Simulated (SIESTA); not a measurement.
Runs of SIESTA 5.4.2 on Fe. The structure is cubic, space group Im-3m (No. 229). Conventional cell: a = 2.886 Å, b = 2.886 Å, c = 2.886 Å, α = 90.00°, β = 90.00°, γ = 90.00°. Around Fe (site symmetry m-3m) lie 8 Fe at 2.50 Å. 

```csv
task,level,potentials or basis,spin,cell,k mesh,gap on the mesh (eV),pressure (GPa),moment (μB)
band structure,LDA,"PseudoDojo 0.4 standard (LDA files), DZP (energy shift 0.003 Ry; two zetas on semicore shells)","collinear, ferromagnetic start",as given,13 × 13 × 13,none,-25.7,(a)
single point,PBEsol,"PseudoDojo 0.4 standard (PBEsol files), DZP (energy shift 0.003 Ry; two zetas on semicore shells)","collinear, zero start",as given,13 × 13 × 13,none,-36.6,0.00
single point,PBEsol,"PseudoDojo 0.4 standard (PBEsol files), DZP (energy shift 0.003 Ry; two zetas on semicore shells)","collinear, ferromagnetic start",cell strained at random at fixed volume,13 × 13 × 13,none,-16.6,2.38
single point,PBEsol,"PseudoDojo 0.4 standard (PBEsol files), DZP (energy shift 0.003 Ry; two zetas on semicore shells)","collinear, ferromagnetic start",as given,13 × 13 × 13,none,-17.2,2.36
```

Alike in all rows: smearing fermi-dirac 0.05 eV; grid cutoff 800 Ry; energy shift 0.003 Ry.

Problem. Fill in the values left out.

Solution. (a) 2.27.

Caveats: short orbitals over semicore shells can move pressures by several GPa; the basis of atomic orbitals isn't converged, which shifts pressures, moduli and gaps; the pressure on the cell as given is tens of GPa (some runs); so large a pressure means that the cell lies far from this level's equilibrium, or that cutoff or potentials fall short (some runs).

A gap of «none» marks a metal or a gap under the smearing width.

Runs at the PBE level aren't shown here.

Wall times: LDA band structure, 65 s; PBEsol single point (3 runs), 2 to 4.1 min each. They ran on one thread of various AMD EPYC, Arm Neoverse and Intel Xeon processors. Launch command of the longest: `siesta Fe.fdf > Fe.out 2>&1`. The times give a sense of scale, and aren't a controlled comparison. The hosts were shared with other jobs, which can slow a run.
